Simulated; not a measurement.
Runs of the program on LaSb. The structure is cubic, space group Fm-3m (No. 225). The conventional cell has a = 6.490 Å, b = 6.490 Å, c = 6.490 Å, α = 90.00°, β = 90.00°, γ = 90.00°. La (site symmetry m-3m) has 6 Sb at 3.25 Å as nearest neighbours. Sb (site symmetry m-3m) is surrounded by 6 La at 3.25 Å.

| task | level | cell | k mesh | points for each segment of the path | mesh quality | gap on the mesh (eV) | pressure (GPa) | relaxed volume (Å³/atom) |
| --- | --- | --- | --- | --- | --- | --- | --- | --- |
| relaxation of cell and atoms | PBEsol+D4 | relaxed | 7 × 7 × 7 | - | not flagged | - | 0.0 | (b) |
| band structure | HSEsol | as given | 4 × 4 × 4 | 4 | coarse | none | -0.4 | - |
| band structure | HF | as given | 4 × 4 × 4 | 4 | not flagged | 3.71 | 9.7 | - |
| relaxation of cell and atoms | BLYP+D4 | relaxed | 7 × 7 × 7 | - | not flagged | - | 0.0 | 34.81 |
| relaxation of cell and atoms | BLYP+D3(BJ) | relaxed | 7 × 7 × 7 | - | not flagged | - | 0.0 | 33.87 |
| relaxation of cell and atoms | RPBE+D3(BJ) | relaxed | 7 × 7 × 7 | - | not flagged | - | 0.0 | (a) |
| relaxation of cell and atoms | RPBE+D4 | relaxed | 7 × 7 × 7 | - | not flagged | none | 0.0 | 33.94 |
| relaxation of cell and atoms | PBEsol+D3(BJ) | relaxed | 7 × 7 × 7 | - | not flagged | none | 0.0 | 32.25 |

Alike in all rows: potentials or basis built-in PAW; no spin polarisation; cutoff (eV) 420; smearing fermi-dirac 0.05 eV.

Q: Estimate the missing entries.

A: (a) 26.39; (b) 32.95.

Caveats: some runs use coarse meshes; the PAW data sets come from PBE, with cores solved anew for the run's functional, which leaves a small shift of forces and pressure; the plane-wave basis is chosen anew once the cell has moved, so the energies of steps on either side of that aren't comparable (some runs); the magnetic or orbital state may not be the lowest (some runs); spin-orbit coupling is left out, which moves the levels of the heavy elements (some runs); the thresholds are loose for stress (some runs); pairwise dispersion overbinds metals, which lowers pressure and volume (some runs); the volume moved by over 15 % (some runs).

A k mesh can miss the band edges, and the runs leave out spin-orbit coupling on La, Sb.

A gap of «none» marks a metal or a gap under the smearing width.

Runs at the PBE level aren't shown here.

Run times: 8 timed runs behind this (inputs of 2 atoms) took 2 s to 2.9 min of wall time each (median 2.5 s), on 2 threads of various AMD EPYC and Intel Xeon processors. Among them: BLYP+D3(BJ) cell relaxation, 2 s; BLYP+D4 cell relaxation, 2.1 s; PBEsol+D4 cell relaxation, 2.4 s; PBEsol+D3(BJ) cell relaxation, 2.5 s; HF band structure, 2.6 min; HSEsol band structure, 2.9 min. Launch command: `dft run input.yaml --threads 2 --pin off --max-ram 5632MiB --backend cpu --events-out ev --progress --plain --runs-dir out`. The times give a sense of scale, and aren't a controlled comparison. The hosts were shared with other jobs. The program was a development build.
